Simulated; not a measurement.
Crystal: GdNi.

```
Gd Ni
1.0
     1.88900   -5.18250    0.00000
     1.88900    5.18250    0.00000
     0.00000    0.00000    4.22100
Gd Ni
2 2
Direct
  0.14000 0.86000 0.75000
  0.86000 0.14000 0.25000
  0.42800 0.57200 0.75000
  0.57200 0.42800 0.25000
```

```yaml
Program: an electronic-structure code
Task: relaxation of cell and atoms
Functional: LDA
Potentials_or_basis: built-in PAW
Cutoff: "420 eV (not typed: the program's choice for these potentials)"
k_mesh: 8 × 8 × 6
Occupations: fermi-dirac, width 0.05 eV
Spin: collinear spin, ferromagnetic start
Starting_moments: "[7.0, 7.0, 1.0, 1.0] μB"
```

At the start: volume 20.66 Å³/atom.

**Question.** How do energy, volume and symmetry change on relaxing?

**Answer.** It ends after 7 steps and the volume is 18.67 Å³/atom (-9.6 %); space group Cmcm (No. 63, to 0.05 Å); moment 14.32 μB per cell.

The path:
```csv
step,energy change (eV),largest force (eV/Å),volume (Å³)
1,0.0000,0.3376,82.65
2,-0.1721,0.3468,71.89
3,-0.2088,0.2112,74.74
4,-0.2140,0.0331,74.74
5,-0.2145,0.0105,74.68
6,-0.2146,0.0017,74.67
7,-0.2120,0.0018,74.67
```

Final structure:
```xyz
4
Lattice="1.8196 -4.9794 0.0000 1.8196 4.9794 0.0000 0.0000 0.0000 4.1208" Properties=species:S:1:pos:R:3 pbc="T T T"
Gd    1.8196    3.5970    3.0906
Gd    1.8196   -3.5970    1.0302
Ni    1.8196    0.7335    3.0906
Ni    1.8196   -0.7335    1.0302
```

Caveat: the plane-wave basis is chosen anew once the cell has moved, so the energies of steps on either side of that aren't comparable; without U or exact exchange the f levels are misplaced, which can shift volumes; the PAW data sets come from PBE, with cores solved anew for the run's functional, which leaves a small shift of forces and pressure.

The LDA cell relaxation behind this (4 atoms in its input) took 3 min (wall time) on 2 threads of Intel Xeon Platinum 8175M (Skylake/Cascade Lake), with a peak memory of 0.81 GiB. Launch command: `dft run input.yaml --threads 2 --pin off --max-ram 5632MiB --backend cpu --events-out ev --progress --plain --runs-dir out`. The host was shared, so the time is rough. The program was a development build.
